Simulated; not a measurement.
**Two runs on Pt**

The cell comes from COD entry 9012957, which wasn't checked; take it as a given geometry. It is an old determination, and later ones may differ. The listed cell was then made from it by scaling, straining or moving an atom.

First run: DFT, PBE, PAW with the program's default frozen-core files, scalar-relativistic.

Command: `dft run input.yaml --threads 1 --pin off --max-ram 2048MiB --backend cpu --events-out ev --progress --plain --runs-dir out` The run took about 2 s on 1 thread of a shared machine.

```yaml
crystal:
  lattice:
    - [0.0, 1.9447593356, 1.9447593356]
    - [1.9447593356, 0.0, 1.9447593356]
    - [1.9447593356, 1.9447593356, 0.0]
  atoms:
    - { symbol: Pt, position: [0.0, 0.0, 0.0] }
kpoints:
  mp_grid: { grid: [18, 18, 18] }
scf:
  occupations: { method: fermi_dirac, width: 0.03 }
hamiltonian:
  xc: pbe
  pseudopotentials: { kind: paw }
output:
  forces: true
  stress: true
  eigenvalues: true
  efg: { contact_densities: true }
```

Result: converged; pressure 17.99 GPa; no gap on the k mesh; 6 SCF iterations.

Spin–orbit coupling is left out, though it moves levels of the heavy atoms by tenths of an eV or more.

The input is then changed:

```diff
@@ -10,4 +10,5 @@
 scf:
   occupations: { method: fermi_dirac, width: 0.03 }
+  mixing: { preconditioner: kerker_dos }
 hamiltonian:
   xc: pbe
@@ -18,3 +19,6 @@
   eigenvalues: true
   efg: { contact_densities: true }
+basis:
+  ecutwfc: "33.1 Ry"
+accuracy: low
```

(1) What does the second run give?

## Answers

(1) It converged; energy at zero smearing -0.9 meV/atom from the first run; pressure 17.98 GPa; no gap on the k mesh; 6 SCF iterations.
